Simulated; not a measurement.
## CdO2: the effect of functional

Crystal: CdO2.

```xyz
3
Lattice="3.4993 0.0000 0.0000 -1.7496 3.0304 0.0000 0.0000 0.0000 4.1755" Properties=species:S:1:pos:R:3 pbc="T T T"
Cd    0.0000    0.0000    0.0000
O     0.0000    2.0203    1.0197
O     1.7496    1.0101    3.1558
```

The cell comes from a database or a generator and needn't be the stable form of this composition.

The cell isn't the ideal one: volume scaled by 1.02.

Alike in all runs:

```yaml
Program: an electronic-structure code
Task: single point
Potentials_or_basis: all-electron LAPW, scalar-relativistic
Basis_error_allowed: 0.002 eV/atom
k_mesh: 9 × 9 × 7
Occupations: fermi-dirac, width 0.05 eV
Spin: no spin polarisation
```

Question: One run gave: pressure -11.7 GPa; largest force 0.40 eV/Å. Which functional did it use?
A. r2SCAN
B. LDA
C. PBEsol

Answer: C.

| functional | cutoff | pressure (GPa) | largest force (eV/Å) |
| --- | --- | --- | --- |
| LDA | 306 eV (chosen from the basis error) | -15.9 | 0.58 |
| PBEsol | 307 eV (chosen from the basis error) | -11.7 | 0.40 |
| r2SCAN | 307 eV (chosen from the basis error) | -11.0 | 0.34 |

Wall times with 3 atoms in the input: LDA single point, 11 s; PBEsol single point, 12 s; r2SCAN single point, 13 s. They ran on 2 threads of Intel Xeon Platinum 8488C (Sapphire Rapids). Each time covers all that its run computed. The hosts were shared, so the times are rough. The program was a development build.
